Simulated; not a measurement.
**CuI: moving I off its site**

CuI, F-43m, a = 6.063 Å (as given, not relaxed at this level: -2.6 GPa). The program: PBEsol, PAW, 420 eV, Γ-centred 8×8×8 mesh on 2 atoms, Gaussian smearing 0.05 eV; no spin polarisation.

```xyz
2
Lattice="0.0000 3.0315 3.0315 3.0315 0.0000 3.0315 3.0315 3.0315 0.0000" Properties=species:S:1:pos:R:3 pbc="T T T"
Cu    4.5473    4.5473    4.5473
I     0.0000    0.0000    0.0000
```

Atom 2 (I) moves by x along the unit vector (-0.577, -0.577, -0.577), with its periodic images; all else is held. y is the free energy of the cell over the start, F the force along the path summed over the moved atoms.

| x (Å) | y (meV) | F (eV/Å) |
| --- | --- | --- |
| -0.200 | ? | ? |
| -0.150 | 19.2 | 0.22 |
| -0.100 | 9.3 | 0.17 |
| -0.050 | 2.6 | 0.10 |
| 0.000 | 0.0 | 0.00 |
| 0.050 | 3.1 | -0.13 |
| 0.100 | 13.7 | -0.30 |
| 0.150 | 34.1 | -0.53 |
| 0.175 | 48.9 | -0.66 |
| 0.200 | 67.3 | -0.81 |

Question: Fit y = c2 x² + c3 x³ + c4 x⁴ to the energies of the other rows, give the force constant, and predict energy and force of the missing row.

Answer: Least squares on the rows shown. y = 1116 x² + 2210 x³ + 3104 x⁴. The force constant is 2 c2 = 2.23 eV/Å², for the cell as given, at -2.6 GPa (for all images moving together, not for a lone atom). With two atoms in a cubic cell this is the optical mode at Γ without the LO field: ω = 521.5 √(2 c2/μ) = 120 cm⁻¹ for μ = 42.34 u. The force −dy/dx at the missing row is 0.28 eV/Å (computed 0.26). At x = -0.200 the fit asked for gives 31.9 meV. The run gave 31.4 meV, so the fit is 0.5 meV too high, a small miss on the scale of the series.

Cost: 10 of the runs behind this (PBEsol single point; inputs of 2 atoms) took 4 to 7.9 s of wall time each (median 7 s), on one thread (processor not recorded). The program was a development build.
